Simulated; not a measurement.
# Fe₃Co: how the energy converges with the cutoff

Fe₃Co, P1, a = 4.078 Å, b = 4.027 Å, c = 2.808 Å, α, β, γ = 90.6°, 89.8°, 89.5°. The program: PBE, PAW, cutoff varied, Γ-centred 8×8×10 mesh on 4 atoms, Gaussian smearing 0.10 eV; collinear spin, largest moment 2.6 μB. Single points at one geometry with displaced atoms, the cutoff alone changed; ΔE is the energy at zero smearing over the run at 420 eV. The runs up to 350 eV lie under the cutoff recommended for these PAW datasets.

```tsv
cutoff (eV)	ΔE (meV/atom)
200	?
250	3196.71
300	445.41
350	35.55
```

Q: Assume ΔE falls exponentially with the cutoff, fit y = ln ΔE against x, the cutoff in eV, to the other rows, and predict the missing value.

A: y = 8.070, 6.099, 3.571. Means x = 300.0, y = 5.9133; Σ(Δx)² = 5000, ΣΔxΔy = -224.9; the slope is their ratio. y = 19.41 − 0.04499 x, a factor of ten per 51 eV. At 200 eV this gives ΔE = 33256.32 meV/atom. The run gave 17474.00, a ratio of 1.90. Between neighbouring rows the decay runs from a factor of ten per 46 eV to one per 68 eV, so one exponential is only a rough guide.

Cost: 5 runs of about 20 core-minutes in all, on AMD EPYC 7R43 (Zen 3) (shared hosts).